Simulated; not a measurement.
**SrC2: how the energy converges with the cutoff**

SrC2, P1, a = 4.386 Å, b = 4.507 Å, c = 4.503 Å, α, β, γ = 126.6°, 124.5°, 80.8°. The program: PBE, PAW, cutoff varied, Γ-centred 8×8×8 mesh on 3 atoms, Gaussian smearing 0.02 eV; no spin polarisation. Single points at one geometry with displaced atoms, the cutoff alone changed; ΔE is the energy at zero smearing over the run at 600 eV. The runs up to 350 eV lie under the cutoff recommended for these PAW datasets.

| cutoff (eV) | ΔE (meV/atom) |
| --- | --- |
| 200 | 1089.02 |
| 250 | ? |
| 300 | 93.84 |
| 350 | 21.43 |
| 420 | 1.98 |

Question: Assume ΔE falls exponentially with the cutoff, fit y = ln ΔE against x, the cutoff in eV, to the other rows, and predict the missing value.

Answer: y = 6.993, 4.542, 3.065, 0.683. Means x = 317.5, y = 3.8207; Σ(Δx)² = 25675, ΣΔxΔy = -731.5; the slope is their ratio. y = 12.87 − 0.02849 x, a factor of ten per 81 eV. At 250 eV this gives ΔE = 313.41 meV/atom. The run gave 340.45, a ratio of 0.92. Between neighbouring rows the decay runs from a factor of ten per 68 eV to one per 99 eV, so one exponential is only a rough guide.

5 further runs of this set didn't finish or converge.

Time and hardware: 6 of the runs behind this (PBE single point; inputs of 3 atoms) needed 3.5 to 13 s of wall time each (median 5.8 s), on 2 threads (processor not recorded). The program was a development build.
